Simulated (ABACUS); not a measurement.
# AlAs (F-43m) in ABACUS: band structure with r2SCAN

Aim: the band structure of AlAs with r2SCAN.

All numbers are computed with ABACUS 3.10.1; they aren't measurements. Logs are shortened: lines on timing, memory, paths and dates and some standing lists are left out, and cuts for length are marked.

## (1) Starting point

Symmetry: F-43m, No. 216, cubic system. Conventional cell: a = 5.661 Å, b = 5.661 Å, c = 5.661 Å, α = 90.00°, β = 90.00°, γ = 90.00°. Around As (site symmetry -43m) lie 4 Al at 2.45 Å. Al (site symmetry -43m) is surrounded by 4 As at 2.45 Å.

## (2) Band structure, r2SCAN

The input, INPUT:

```
INPUT_PARAMETERS
suffix              AlAs
calculation         nscf
basis_type          pw
pseudo_dir          ./
symmetry            -1
dft_functional      MGGA_X_R2SCAN+MGGA_C_R2SCAN
ecutwfc             97.0
pseudo_rcut         10
nspin               1
nbands              18
ks_solver           dav
smearing_method     fd
smearing_sigma      0.00367493
scf_thr             1e-08
scf_nmax            100
mixing_type         broyden
mixing_beta         0.7
mixing_tau          1
init_chg            file
pw_diag_thr         1e-07
out_band            1
kpar                4
```

The input, STRU:

```
ATOMIC_SPECIES
As 74.9216 As_ONCV_PBE-1.2.upf
Al 26.9815 Al_ONCV_PBE-1.2.upf

LATTICE_CONSTANT
1.8897261246

LATTICE_VECTORS
0.0000000000 2.8304000000 2.8304000000
2.8304000000 0.0000000000 2.8304000000
2.8304000000 2.8304000000 0.0000000000

ATOMIC_POSITIONS
Direct

As
0.0
1
0.7500000000 0.7500000000 0.7500000000 1 1 1

Al
0.0
1
0.0000000000 0.0000000000 0.0000000000 1 1 1
```

The input, KPT:

```
K_POINTS
12
Line
0.00000000 0.00000000 0.00000000 10 // G
0.50000000 0.00000000 0.50000000 10 // X
0.50000000 0.25000000 0.75000000 10 // W
0.37500000 0.37500000 0.75000000 10 // K
0.00000000 0.00000000 0.00000000 10 // G
0.50000000 0.50000000 0.50000000 10 // L
0.62500000 0.25000000 0.62500000 10 // U
0.50000000 0.25000000 0.75000000 10 // W
0.50000000 0.50000000 0.50000000 10 // L
0.37500000 0.37500000 0.75000000 1 // K
0.62500000 0.25000000 0.62500000 10 // U
0.50000000 0.00000000 0.50000000 1 // X
```

Potentials or basis: SG15 ONCV 1.2 PBE, plane waves.

Run with:

```console
$ OMP_NUM_THREADS=1 mpirun -np 4 abacus > log
```

running log:

```text
ABACUS v3.10.1

               Atomic-orbital Based Ab-initio Computation at UStc

 ------------------------------------------------------------------------------------

 READING GENERAL INFORMATION
                           global_out_dir = OUT.AlAs/
                           global_in_card = INPUT
                               pseudo_dir = ./
                              orbital_dir =
                                    DSIZE = 4
                                    GSIZE = 1
[... 5 lines left out ...]

 READING ATOM TYPE 1
                               atom label = As
                      L=0, number of zeta = 1
                      L=1, number of zeta = 1
                      L=2, number of zeta = 1
             number of atom for this type = 1

 READING ATOM TYPE 2
                               atom label = Al
                      L=0, number of zeta = 1
                      L=1, number of zeta = 1
                      L=2, number of zeta = 1
             number of atom for this type = 1

                        TOTAL ATOM NUMBER = 2
DIRECT COORDINATES
    atom                   x                   y                   z     mag                  vx                  vy                  vz
taud_As1            0.7500000000        0.7500000000        0.7500000000  0.0000        0.0000000000        0.0000000000        0.0000000000
taud_Al1            0.0000000000        0.0000000000        0.0000000000  0.0000        0.0000000000        0.0000000000        0.0000000000

                          Volume (Bohr^3) = 306.034
                             Volume (A^3) = 45.3495

 Lattice vectors: (Cartesian coordinate: in unit of a_0)
                   +0             +2.8304             +2.8304
              +2.8304                  +0             +2.8304
              +2.8304             +2.8304                  +0
 Reciprocal vectors: (Cartesian coordinate: in unit of 2 pi/a_0)
            -0.176653           +0.176653           +0.176653
            +0.176653           -0.176653           +0.176653
            +0.176653           +0.176653           -0.176653
 The esolver type has been set to : ksdft_pw

                PAO radial cut off (Bohr) = 10

 Read in pseudopotential file is As_ONCV_PBE-1.2.upf
                     pseudopotential type = NC
          exchange-correlation functional = PBE
                 nonlocal core correction = 0
                        valence electrons = 5
                                     lmax = 2
                           number of zeta = 0
                     number of projectors = 6
                           L of projector = 0
                           L of projector = 0
                           L of projector = 1
                           L of projector = 1
                           L of projector = 2
                           L of projector = 2
 XC functional updated to : MGGA_X_R2SCAN+MGGA_C_R2SCAN
          exchange-correlation functional = MGGA_X_R2SCAN+MGGA_C_R2SCAN
                PAO radial cut off (Bohr) = 10

 Read in pseudopotential file is Al_ONCV_PBE-1.2.upf
                     pseudopotential type = NC
          exchange-correlation functional = PBE
                 nonlocal core correction = 0
                        valence electrons = 11
                                     lmax = 1
                           number of zeta = 0
                     number of projectors = 4
                           L of projector = 0
                           L of projector = 0
                           L of projector = 1
                           L of projector = 1
 XC functional updated to : MGGA_X_R2SCAN+MGGA_C_R2SCAN
          exchange-correlation functional = MGGA_X_R2SCAN+MGGA_C_R2SCAN
     initial pseudo atomic orbital number = 0

 SETUP THE ELECTRONS NUMBER
            electron number of element As = 5
      total electron number of element As = 5
            electron number of element Al = 11
      total electron number of element Al = 11
            AUTOSET number of electrons:  = 16
                           occupied bands = 8
                                   NBANDS = 18
                                   NLOCAL = 18

%%%%%%%%%%%%%%%%%%%%%%%%%%%%%%%%%%%%%%%%%%%%%%%%%%%%%%%%%%%%%%%%%%%%%%%%%%%%%%%%%%%%%%%%%%%%%%%%%%%%%%%%%%
 Warning: the number of valence electrons in pseudopotential > 3 for Al: [Ne] 3s2 3p1
 Pseudopotentials with additional electrons can yield (more) accurate outcomes, but may be less efficient.
 If you're confident that your chosen pseudopotential is appropriate, you can safely ignore this warning.
%%%%%%%%%%%%%%%%%%%%%%%%%%%%%%%%%%%%%%%%%%%%%%%%%%%%%%%%%%%%%%%%%%%%%%%%%%%%%%%%%%%%%%%%%%%%%%%%%%%%%%%%%%

 SETUP THE PLANE WAVE BASIS
 energy cutoff for charge/potential (unit:Ry) = 388
            fft grid for charge/potential = [ 48, 48, 48 ]
                        fft grid division = [ 1, 1, 1 ]
        big fft grid for charge/potential = [ 48, 48, 48 ]
                                     nbxx = 110592
                                     nrxx = 110592

 SETUP PLANE WAVES FOR CHARGE/POTENTIAL
                    number of plane waves = 39597
                         number of sticks = 1531

 PARALLEL PW FOR CHARGE/POTENTIAL
     PROC   COLUMNS(POT)             PW
        1           1531          39597
 --------------- sum -------------------
        1           1531          39597
                            number of |g| = 378
                                  max |g| = 35.0761
                                  min |g| = 0

----------- Double Check Mixing Parameters Begin ------------
mixing_type: broyden
mixing_beta: 0.7
mixing_gg0: 1
mixing_gg0_min: 0.1
mixing_ndim: 8
----------- Double Check Mixing Parameters End ------------

 SETUP K-POINTS
                                    nspin = 1
                                   nkstot = 102
K-POINTS DIRECT COORDINATES
 KPOINTS    DIRECT_X    DIRECT_Y    DIRECT_Z  WEIGHT
       1  0.00000000  0.00000000  0.00000000  1.0000
       2  0.05000000  0.00000000  0.05000000  1.0000
       3  0.10000000  0.00000000  0.10000000  1.0000
       4  0.15000000  0.00000000  0.15000000  1.0000
       5  0.20000000  0.00000000  0.20000000  1.0000
       6  0.25000000  0.00000000  0.25000000  1.0000
[... 22 lines left out ...]
      29  0.40000000  0.35000000  0.75000000  1.0000
      30  0.38750000  0.36250000  0.75000000  1.0000
[... 72 further k points ...]

           k-point number in this process = 26
       minimum distributed K point number = 25

[... K-POINTS CARTESIAN COORDINATES: 26 rows ...]

[... K-POINTS DIRECT COORDINATES: 26 rows ...]

 SETUP PLANE WAVES FOR WAVE FUNCTIONS
     energy cutoff for wavefunc (unit:Ry) = 97
              fft grid for wave functions = [ 48, 48, 48 ]
                    number of plane waves = 5961
                         number of sticks = 433

 PARALLEL PW FOR WAVE FUNCTIONS
     PROC   COLUMNS(POT)             PW
        1            433           5961
 --------------- sum -------------------
        1            433           5961

 SETUP NONLOCAL PSEUDOPOTENTIALS IN PLANE WAVE BASIS
 As non-local projectors:
 projector 1 L=0
 projector 2 L=0
 projector 3 L=1
 projector 4 L=1
 projector 5 L=2
 projector 6 L=2
 Al non-local projectors:
 projector 1 L=0
 projector 2 L=0
 projector 3 L=1
 projector 4 L=1
      TOTAL NUMBER OF NONLOCAL PROJECTORS = 26

 Init Non-Local PseudoPotential table :
 Init Non-Local-Pseudopotential done.

                                     npwx = 4960

 -------------------------------------------
 NONSELF-CONSISTENT
 -------------------------------------------
                                 init_chg = file
 try to read charge from file
 Read in the charge density: OUT.AlAs//AlAs-CHARGE-DENSITY.restart
 try to read kinetic energy density from file
 Read in the kinetic energy density: OUT.AlAs//AlAs-TAU-DENSITY.restart

 PW ALGORITHM --------------- ION=   1  ELEC=   1--------------------------------

 k(1/102) Iter steps (avg)=13 threshold=1e-07
 k(2/102) Iter steps (avg)=12 threshold=1e-07
 k(3/102) Iter steps (avg)=12 threshold=1e-07
 k(4/102) Iter steps (avg)=11 threshold=1e-07
 k(5/102) Iter steps (avg)=12 threshold=1e-07
 k(6/102) Iter steps (avg)=12 threshold=1e-07
 k(7/102) Iter steps (avg)=15 threshold=1e-07
 k(8/102) Iter steps (avg)=17 threshold=1e-07
 k(9/102) Iter steps (avg)=17 threshold=1e-07
 k(10/102) Iter steps (avg)=14 threshold=1e-07

 k(11/102) Iter steps (avg)=13 threshold=1e-07
 k(12/102) Iter steps (avg)=14 threshold=1e-07
 k(13/102) Iter steps (avg)=14 threshold=1e-07
 k(14/102) Iter steps (avg)=15 threshold=1e-07
 k(15/102) Iter steps (avg)=17 threshold=1e-07
 k(16/102) Iter steps (avg)=19 threshold=1e-07
 k(17/102) Iter steps (avg)=22 threshold=1e-07
 k(18/102) Iter steps (avg)=20 threshold=1e-07
 k(19/102) Iter steps (avg)=20 threshold=1e-07
 k(20/102) Iter steps (avg)=18 threshold=1e-07
 k(21/102) Iter steps (avg)=19 threshold=1e-07
 k(22/102) Iter steps (avg)=20 threshold=1e-07
 k(23/102) Iter steps (avg)=19 threshold=1e-07
 k(24/102) Iter steps (avg)=19 threshold=1e-07
 k(25/102) Iter steps (avg)=19 threshold=1e-07
 k(26/102) Iter steps (avg)=18 threshold=1e-07
[... levels at 26 k points of this process ...]

 Density error is 0.00000000000
                          Error Threshold = 1.00000000000e-07
----------------------------------------------------------
     Energy           Rydberg                 eV
----------------------------------------------------------
 E_KohnSham     -151.2625641097      -2058.0327659826
 E_KS(sigma->0) -151.2625641094      -2058.0327659779
 E_Harris       -151.2625641097      -2058.0327659826
 E_band         -40.6936526990       -553.6655491389
 E_one_elec     -108.1149306297      -1470.9790954387
 E_Hartree      46.6098300015        634.1592708311
 E_xc           -18.9359988445       -257.6374816062
 E_Ewald        -70.8214646363       -963.5754597595
 E_entropy(-TS) -0.0000000007        -0.0000000093
 E_descf        0.0000000000         0.0000000000
 E_exx          0.0000000000         0.0000000000
 E_Fermi        0.4947123259         6.7309065029
----------------------------------------------------------

 charge density convergence is achieved
 final etot is -2058.0327660 eV
 EFERMI = 6.7309065029 eV

 STATE ENERGY(eV) AND OCCUPATIONS    NSPIN == 1
 1/26 kpoint (Cartesian) = 0.0000 0.0000 0.0000 (4957 pws)
       1       -100.688      0.0196078
       2       -60.0235      0.0196078
       3       -60.0235      0.0196078
       4       -60.0235      0.0196078
       5       -6.56435      0.0196078
       6        5.86241      0.0196078
[... 10 lines left out ...]
      17        18.0881        0.00000
      18        18.0881        0.00000

 2/26 kpoint (Cartesian) = 0.0000 0.017665 0.0000 (4945 pws)
       1       -100.688      0.0196078
       2       -60.0235      0.0196078
       3       -60.0235      0.0196078
       4       -60.0235      0.0196078
       5       -6.52975      0.0196078
       6        5.54857      0.0196078
[... 10 lines left out ...]
      17        18.1676        0.00000
      18        18.3639        0.00000

 3/26 kpoint (Cartesian) = 0.0000 0.035331 0.0000 (4945 pws)
       1       -100.688      0.0196078
       2       -60.0235      0.0196078
       3       -60.0235      0.0196078
       4       -60.0235      0.0196078
       5       -6.42691      0.0196078
       6        4.87781      0.0196078
[... 10 lines left out ...]
      17        18.4064        0.00000
      18        18.8478        0.00000

 4/26 kpoint (Cartesian) = 0.0000 0.052996 0.0000 (4933 pws)
       1       -100.688      0.0196078
       2       -60.0236      0.0196078
       3       -60.0235      0.0196078
       4       -60.0235      0.0196078
       5       -6.25883      0.0196078
       6        4.11304      0.0196078
[... 10 lines left out ...]
      17        18.8043        0.00000
      18        19.3354        0.00000

 5/26 kpoint (Cartesian) = 0.0000 0.070661 0.0000 (4933 pws)
       1       -100.688      0.0196078
       2       -60.0236      0.0196078
       3       -60.0235      0.0196078
       4       -60.0235      0.0196078
       5       -6.03110      0.0196078
       6        3.34143      0.0196078
[... 10 lines left out ...]
      17        19.3576        0.00000
      18        19.8688        0.00000

 6/26 kpoint (Cartesian) = 0.0000 0.088327 0.0000 (4953 pws)
       1       -100.688      0.0196078
       2       -60.0237      0.0196078
       3       -60.0236      0.0196078
       4       -60.0236      0.0196078
       5       -5.75300      0.0196078
       6        2.59508      0.0196078
[... 10 lines left out ...]
      17        20.0477        0.00000
      18        20.5071        0.00000

[... levels at 20 further k points ...]

 --------------------------------------------
 !FINAL_ETOT_IS -2058.032765982560 eV
 --------------------------------------------

 Output bands in file: OUT.AlAs/BANDS_1.dat
```

Run time: 42 s. Hardware: 4 MPI ranks of Intel Xeon Platinum 8488C (Sapphire Rapids), shared host; peak memory 0.52 GiB.

What came out:

| Quantity | Value |
| --- | --- |
| Band gap along the path | 1.69 eV, indirect (least direct gap 2.52 eV) |

Levels at the corners of the path, in eV from the Fermi level:
| point | band 6 | band 7 | band 8 | band 9 | band 10 | band 11 |
| --- | --- | --- | --- | --- | --- | --- |
| Γ | -0.94 | -0.94 | -0.94 | 1.58 | 3.77 | 3.77 |
| X | -6.53 | -3.20 | -3.20 | 0.75 | 1.67 | 10.26 |
| W | -6.16 | -4.24 | -3.85 | 3.71 | 5.20 | 5.30 |
| K | -6.26 | -4.47 | -2.81 | 1.59 | 4.45 | 7.86 |
| Γ | -0.94 | -0.94 | -0.94 | 1.58 | 3.77 | 3.77 |
| L | -6.69 | -1.79 | -1.79 | 1.60 | 4.13 | 4.13 |
| U | -6.26 | -4.47 | -2.81 | 1.59 | 4.45 | 7.86 |
| W | -6.16 | -4.24 | -3.85 | 3.71 | 5.20 | 5.30 |
| L | -6.69 | -1.79 | -1.79 | 1.60 | 4.13 | 4.13 |
| K | -6.26 | -4.47 | -2.81 | 1.59 | 4.45 | 7.86 |
| U | -6.26 | -4.47 | -2.81 | 1.59 | 4.45 | 7.86 |
| X | -6.53 | -3.20 | -3.20 | 0.75 | 1.67 | 10.26 |

Caveat: the density is read from an earlier self-consistent run, whose mesh may be coarse.
